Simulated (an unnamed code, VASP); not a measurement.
## LiBr: VASP beside the unnamed code

```
Li Br
1.0
     4.18915    0.00000    0.00000
    -2.09458    3.62791    0.00000
     0.00000    0.00000    6.75041
Li Br
2 2
Direct
  0.66667 0.33333 0.87706
  0.33333 0.66667 0.37706
  0.66667 0.33333 0.49794
  0.33333 0.66667 0.99794
```

Alike in both runs: functional PBE; k mesh 6 × 6 × 4; occupations gaussian, width 0.02 eV; no spin polarisation.

The unnamed code relaxed the structure, and its values are those at the end. VASP's run is a single point on that final structure, the one shown.

|  | VASP | unnamed code |
| --- | --- | --- |
| version | VASP 6.6.1 | unnamed code |
| potentials or method | VASP PAW PBE potentials, release 64 (Li_sv, Br) | scalar-relativistic, plane waves, PAW |
| plane-wave cutoff (eV) | 520 | 420 |
| valence electrons in the cell | 20 | 20 |

```tsv
	VASP	unnamed code	unnamed code less VASP
gap on the k mesh at the Fermi level (eV)	4.92	4.92	-0.005
least direct gap on the mesh (eV)	4.92	4.92	-0.005
```

The functional is the same, so the differences come from potentials, cutoffs and numerics. The unnamed code warned: «structure_snapped_to_symmetry».

 A k mesh can miss the band edges. As with any semilocal functional, this PBE gap is likely too small.

Time and hardware:

|  | VASP | unnamed code |
| --- | --- | --- |
| wall time | not given | 13 s |
| run on | 1 core | 1 thread |
| processor | AMD EPYC 9R14 (Zen 4) | AMD EPYC 7R43 (Zen 3) |
| launch command | `mpirun -np 1 vasp_std > vasp.out` | `dft run input.yaml --threads 1 --pin off --max-ram 2048MiB --backend cpu --events-out ev --progress --plain --runs-dir out` |

Each run was timed once on a shared host, so it is rough. The unnamed code's time covers its whole relaxation, of 4 steps. The unnamed code was a development build.
